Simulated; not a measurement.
**CaHBr: relaxing cell and atoms at 5 GPa**

Wanted: the geometry at rest of CaHBr (a database entry, slightly rescaled), relaxing cell and atoms at 5 GPa, and its electronic structure there.

Method: DFT, PBE, no spin polarisation, plane waves, PAW.

### Step 1. The cell

Symmetry: P4/nmm, No. 129, tetragonal system. The conventional cell has a = 3.889 Å, b = 3.889 Å, c = 7.975 Å, α = 90.00°, β = 90.00°, γ = 90.00°. Ca (site symmetry 4mm) is surrounded by 4 H at 2.24 Å and 4 Br at 3.14 Å. Around H (site symmetry -4m2) lie 4 Ca at 2.24 Å. Br (site symmetry 4mm) has 4 Ca at 3.14 Å as nearest neighbours.

In its conventional cell, by symmetry (the run takes the cell typed in the input):

```cif
data_structure
_symmetry_space_group_name_H-M 'P4/nmm:1'
_symmetry_Int_Tables_number 129
_cell_length_a 3.8890
_cell_length_b 3.8890
_cell_length_c 7.9746
_cell_angle_alpha 90.000
_cell_angle_beta 90.000
_cell_angle_gamma 90.000
_cell_volume 120.61
loop_
_atom_site_label
_atom_site_type_symbol
_atom_site_symmetry_multiplicity
_atom_site_Wyckoff_symbol
_atom_site_fract_x
_atom_site_fract_y
_atom_site_fract_z
_atom_site_occupancy
Ca1 Ca 2 c 0.00000 0.50000 0.14000 1
H1 H 2 a 0.00000 0.00000 0.00000 1
Br1 Br 2 c 0.00000 0.50000 0.67000 1
```

The first density is read from a saved solution for the starting cell.

### Step 2. The relaxation

The input, input.yaml:

```yaml
crystal:
  lattice:
    - [3.88902, 0.0, 0.0]
    - [0.0, 3.88902, 0.0]
    - [0.0, 0.0, 7.974608]
  atoms:
    - { symbol: Ca, position: [0.0, 0.5, 0.14] }
    - { symbol: Ca, position: [0.5, 0.0, 0.86] }
    - { symbol: H, position: [0.0, 0.0, 0.0] }
    - { symbol: H, position: [0.5, 0.5, 0.0] }
    - { symbol: Br, position: [0.0, 0.5, 0.67] }
    - { symbol: Br, position: [0.5, 0.0, 0.33] }
  symmetry: { tolerance: 0.0003 }
kpoints:
  mp_grid: { grid: [8, 8, 4], shift: [0, 0, 0] }
magnetization:
  spin_polarized: false
scf:
  occupations: { method: fermi_dirac, width: 0.133 }
  lower_state_search: "off"
hamiltonian:
  pseudopotentials: { kind: paw }
  xc: pbe
basis:
  ecutwfc: 420
  fft_grid_basis: typed
relax:
  max_steps: 40
  cell: { p_target: 5.0 }
  f_tol: 0.03
output:
  forces: true
  stress: true
  eigenvalues: true
  bader: true
  populations: true
  elf: true
  write_potential: true
  volumetric_format: npy
  dos:
    e_range: [-12, 8]
    de: 0.05
    projected: { site_lists: { Br: [Br], Ca: [Ca], H: [H] } }
checkpoint:
  read: saved_state
```

The run is started by

```bash
dft run input.yaml --threads 2 --pin off --max-ram 2560MiB --backend cpu --events-out ev --progress --plain --runs-dir out
```

Q: Predict the outcome of this session. Wanted: moves; largest move; cell; volume; pressure at the end; gap; Bader charges.

**Answer**, as computed:

```
                            quantity                                                                      value
                               moves                                                                          8
                        largest move                                                                0.24 Å (Ca)
space group (0.01 Å), before / after                                                            P4/nmm / P4/nmm
                                cell  a = 3.826 Å, b = 3.826 Å, c = 7.120 Å, α = 90.00°, β = 90.00°, γ = 90.00°
                              volume                                                    17.37 Å³/atom (-13.6 %)
                 pressure at the end                                                                   4.98 GPa
                          gap (mesh)                                                            3.55 eV, direct
                       Bader charges                                              Ca +1.46, H -0.70, Br -0.76 e
```

What this shows: The volume shrank by 13.6 %, and the largest move of an atom is 0.24 Å apart from the change of the cell. The shape changed more than that tells: the edges moved by -2, -2, -11 %. With 16 symmetry operations imposed, the end may be a saddle point towards distortions that break them. It is gapped: 3.55 eV, direct at the points sampled. A semilocal functional usually gives too small a gap. Ca loses most charge (+1.46 e on average) and Br gains most (-0.76 e).

The run behind this (6 atoms in its input) needed 60 s (wall time) on 2 threads of Arm Neoverse V1, with a peak memory of 0.44 GiB. The host was shared, and the program was a development build.
